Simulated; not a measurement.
# Ba: the effect of target pressure

Crystal: Ba.

```
Ba
1.0
    -2.50650    2.50650    2.50650
     2.50650   -2.50650    2.50650
     2.50650    2.50650   -2.50650
Ba
1
Direct
  0.00000 0.00000 0.00000
```

Alike in all runs:

| Item | Value |
| --- | --- |
| Program | unnamed code |
| Task | relaxation of cell and atoms |
| Functional | PBEsol |
| Potentials or basis | built-in PAW |
| Cutoff | 420 eV (not typed: the program's choice for these potentials) |
| k mesh | 8 × 8 × 8 |
| Occupations | fermi-dirac, width 0.05 eV |
| Spin | no spin polarisation |

Each run relaxes the cell or the atoms first.

```tsv
target pressure	relaxed volume (Å³/atom)
0 GPa	57.93
2 GPa	48.78
5 GPa	?
10 GPa	33.85
20 GPa	26.88
30 GPa	23.40
```

What does the run with target pressure 5 GPa give?

Relaxed volume 41.08 Å³/atom.

Worked out: A parabola through the other rows of the relaxed volume, of slope -2.04 Å³/atom per GPa there, gives 44.29 Å³/atom, against the run's 41.08.

Caveats: the plane-wave basis is chosen anew once the cell has moved, so the energies of steps on either side of that aren't comparable; the PAW data sets come from PBE, with cores solved anew for the run's functional, which leaves a small shift of forces and pressure; the volume moved by over 15 % (some runs).

Cost: 6 timed runs behind this (PBEsol cell relaxation) took 2.8 to 7 s of wall time each (median 4.1 s), on 2 threads of Arm Neoverse V2. Launch command: `dft run input.yaml --threads 2 --pin off --max-ram 5632MiB --backend cpu --events-out ev --progress --plain --runs-dir out`. The hosts were shared, so the times are rough. The program was a development build.
